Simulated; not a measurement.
# What moves the field gradients of SiO₂?

Cell of run 1: a Materials Project structure (computed, not necessarily an observed phase), atoms as given.

Space group P3_121 (No. 152); a = 4.9150, c = 5.4313 Å, γ = 120.00°.

```csv
site,Wyckoff,site symmetry,x,y,z
Si,3a,.2.,0.5311,0.5311,0.0000
O,6c,1,0.2692,0.4134,0.7849
```

One atom of each set is listed.

Relaxed positions (PBE, cell held):

Si (0.5334, 0.5334, 0.0000)
O (0.2733, 0.4103, 0.7804)

All runs are DFT with the program (plane waves and PAW, scalar-relativistic unless spin–orbit coupling is named, Γ-centred meshes, Fermi–Dirac smearing where given) in this cell.

Run 1: PBE, atoms as given; 420 eV, 6×6×5 k-points, smearing 0.01 eV.
Run 2: r2SCAN, atoms as given; 500 eV, 6×6×5 k-points, smearing 0.01 eV.
Run 3: PBE, atoms relaxed; 420 eV, 6×6×5 k-points, smearing 0.01 eV.
Run 4: r2SCAN, at the relaxed atoms; 500 eV, 6×6×5 k-points, smearing 0.01 eV.

| run | Si V_zz (η) | O V_zz (η) |
| --- | --- | --- |
| 1 | 0.82 (0.51) | 9.25 (0.20) |
| 2 | ? | ? |
| 3 | 0.70 (0.50) | 9.38 (0.24) |
| 4 | 0.67 (0.51) | 9.25 (0.24) |

V_zz in 10²¹ V/m².

(1) Estimate the row of run 2.

Results:

(1) Si: 0.79 (0.51); O: 9.10 (0.20). It lies nearest to run 1, from whose tensors on these sites it differs by 0.15 at most (largest principal value of the difference, on O). Taken one at a time, the positions of the atoms (as given or relaxed) move the tensors on these sites by up to 0.29 (largest principal value of the change, on O), the functional (r2SCAN with its higher cutoff) by 0.15 (O).

In runs 1, 4 the atoms aren't at the calculated equilibrium (largest force 0.28, 0.29 eV/Å). The cell isn't the equilibrium one in run 1 (calculated pressure 6 GPa), and the entry's cell may itself be off.

Timing: 4 timed runs behind this (inputs of 9 atoms) needed 17 to 44 s of wall time each, on one thread of Arm Neoverse V1. Launch command: `dft run input.yaml --threads 1 --pin off --max-ram 3072MiB --backend cpu --events-out ev --progress --plain --runs-dir out`. The hosts were shared, so the times are rough. The program was a development build.
